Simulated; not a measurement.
**LuRu3B2**

Computed with an electronic-structure code (plane waves, PAW, 420 eV cutoff): PBE with spin–orbit coupling, two-component spinors, 6×6×10 k-mesh, Gaussian smearing of 0.05 eV. The datasets are the program's generated set soft_2.

```
Lu B Ru
1.0
     5.47125    0.00000    0.00000
    -2.73562    4.73824    0.00000
     0.00000    0.00000    3.01844
Lu B Ru
1 2 3
Direct
  0.00000 0.00000 0.00000
  0.33333 0.66667 0.00000
  0.66667 0.33333 0.00000
  0.50000 0.00000 0.50000
  0.50000 0.50000 0.50000
  0.00000 0.50000 0.50000
```

The chain of runs began from a cell as deposited in COD, expanded in volume.

The run above is the reference. The same cell was run again with other input settings; several of them aren't fit for production, so the rows show the settings' effect and aren't properties of the material.

| keys changed | outcome | ΔE (meV/atom) | P (GPa) | gap on the mesh (eV) | cell moment (μB) | largest force component (eV/Å) | SCF iterations | rough core-seconds | new warnings |
| --- | --- | --- | --- | --- | --- | --- | --- | --- | --- |
| none (reference) | converged | 0.0 | 0.0 | metal | 0.00 (no moment typed) | 0.000 | – | – | – |
| hamiltonian.dispersion: "d4"; basis.xc_grid: 1; kpoints.mp_grid.grid: [6, 6, 10] → [4, 4, 7] | converged | – | -5.0 | metal | 0.00 (no moment typed) | 0.000 | 11 | 60 | – |
| hamiltonian.hubbard: {"sites": [{"species": "Ru", "l": "d", "u_eff": 8.0}], "double_counting": "fll"}; hamiltonian.xc: "pbe" → "lda" | converged | – | -8.4 | metal | 0.00 (no moment typed) | 0.000 | 15 | 230 | filled band counts differ across k points |
| scf.mixing.preconditioner: "resta"; hamiltonian.dispersion: "d3bjatm" | converged | – | -4.4 | metal | 0.00 (no moment typed) | 0.000 | 15 | 130 | – |
| kpoints.mp_grid.grid: [6, 6, 10] → [9, 9, 15]; scf.convergence.dr2_threshold: 1e-09 | converged | -1.9 | 0.0 | metal | 0.00 (no moment typed) | 0.000 | 14 | 270 | stress scf threshold loose |
| scf.initial_density.chi_scale: 0.3 | converged | 0.0 | 0.0 | metal | 0.00 (no moment typed) | 0.000 | 13 | 180 | – |
| accuracy: "medium" | converged | 0.0 | 0.0 | metal | 0.00 (no moment typed) | 0.000 | 11 | 140 | – |

ΔE is the energy with the smearing extrapolated to zero. It is left out where the change alters the Hamiltonian or the spin treatment. The varied runs start from atomic densities (corrected by the program's trained start where that serves), with the default search for lower states unless a row changes it.

What happens with these changes: hamiltonian.xc: "pbe" → "r2scan"?

outcome converged, P (GPa) -3.6, gap on the mesh (eV) metal, cell moment (μB) 0.00 (no moment typed), largest force component (eV/Å) 0.000, SCF iterations 11, rough core-seconds 160, new warnings cutoff below recommended.

Changing scf.initial_density.chi_scale only steers the path to self-consistency, so the energy stays within 0.5 meV/atom.

The pair part of a dispersion correction pulls inward (a three-body part mostly pushes out), and in metals and ionic crystals with large ions it often overbinds.

1 further run (cut off, refused for memory, with changed atoms or starts, or in doubt) is left out.

Hardware for the timed runs behind this: 4 threads of Arm Neoverse V1. The hosts were shared, and the program was a development build.
